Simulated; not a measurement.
**How TeRh (P6_3/mmc) stiffens under pressure**

```xyz
4
Lattice="4.0084 0.0000 0.0000 -2.0042 3.4714 0.0000 0.0000 0.0000 5.6059" Properties=species:S:1:pos:R:3 pbc="T T T"
Te    0.0000    2.3142    1.4015
Te    2.0042    1.1571    4.2044
Rh    0.0000    0.0000    0.0000
Rh    0.0000    0.0000    2.8029
```

This is the zero-pressure cell. At each pressure cell and atoms are relaxed in this structure, and the constants are slopes of the stress at strains of ±0.005 with relaxed ions (the coefficients that govern stability under load). Level: PBEsol, PAW on the program's default frozen-core files (fitted under PBE), scalar-relativistic; k mesh 12×12×8, strains of ±0.005, Fermi-Dirac smearing of 0.100 eV, cutoff 420 eV. P is the pressure of the relaxed cell, less that of this one.

| P (GPa) | V/V₀ | C11 (GPa) | C12 (GPa) | C13 (GPa) | C33 (GPa) | C44 (GPa) |
| --- | --- | --- | --- | --- | --- | --- |
| 0.00 | 1.0000 | 194.6 | 126.0 | 105.3 | 236.6 | 36.6 |
| 0.98 | 0.9933 | 199.8 | 131.2 | 109.6 | 243.0 | 38.2 |
| 2.00 | 0.9867 | 205.1 | 136.6 | 114.1 | 249.8 | 39.9 |
| 4.02 | 0.9742 | 215.4 | 147.2 | 122.8 | 262.8 | 43.3 |
| 6.98 | 0.9575 | 230.1 | 162.6 | 135.5 | 281.4 | 48.1 |
| 9.97 | ? | ? | ? | ? | ? | ? |
| 14.98 | 0.9194 | 267.4 | 203.7 | 168.8 | 329.0 | 60.9 |

Question: Does the bulk modulus from the constants agree with the pressure-volume curve?

Answer: A third-order Birch-Murnaghan fit to the volumes shown (F against f, f = [(V₀/V)^(2/3) − 1]/2) gives B₀ = 144.0 GPa and B′ = 5.0. Its −V dP/dV stands beside the Reuss value 1/ΣS_ij (i, j ≤ 3):

```csv
P (GPa),from P(V),from the constants
0.00,144.0,144.0
0.98,149.0,149.0
2.00,154.1,154.1
4.02,164.0,164.1
6.98,178.4,178.4
14.98,216.1,215.9
```

Question: What are the pressure derivatives at zero pressure?

Answer: Slopes at V₀ of quadratic fits in −ln(V/V₀) through the first four rows shown, divided by B₀: dC11/dP = 5.3, dC12/dP = 5.3, dC13/dP = 4.4, dC33/dP = 6.7, dC44/dP = 1.7. The mean slopes up to 2.0 GPa are 5.3, 5.3, 4.4, 6.6, 1.7; curvature and scatter of the constants part the two.

Question: Fill the row at 9.97 GPa.

Answer: Cubic fits in −ln(V/V₀) through all rows shown give C11 = 244.4, C12 = 178.1, C13 = 148.1, C33 = 299.6, C44 = 52.9 GPa. Computed: V/V₀ = 0.9422, C11 (GPa) = 244.3, C12 (GPa) = 178.1, C13 (GPa) = 148.1, C33 (GPa) = 299.6, C44 (GPa) = 52.9.

Question: Does a shear stiffness soften?

Answer: C44 goes from 36.6 to 60.9 GPa; (C11 − C12)/2 goes from 34.3 to 31.8 GPa. (C11 − C12)/2 softens under pressure, though the lattice stays mechanically stable over this range.

Caveats: no other phase was computed; many crystals of this kind change structure within this range, and rows or crossings beyond such a change describe a metastable lattice; frozen-core PAW files fitted under PBE, their cores solved anew for the functional of the run; responses of metals move with mesh and smearing; the softest shear constant rests on one k mesh, and a soft shear can herald a distortion on cooling; elastic stability says nothing of phonons or of other phases; phonons weren't checked at these pressures.

Wall times with 4 atoms in the input: PBEsol relaxation (7 runs), 25 to 42 s each; PBEsol elastic-constant run (7 runs), 6.2 to 6.8 min each. They ran on one thread of Intel Xeon 6975P-C (Granite Rapids). Launch command: `dft run input.yaml --threads 1 --pin off --max-ram 3072MiB --backend cpu --events-out ev --progress --plain --runs-dir out`. Each time covers all that its run computed. The hosts were shared, so the times are rough. The program was a development build.
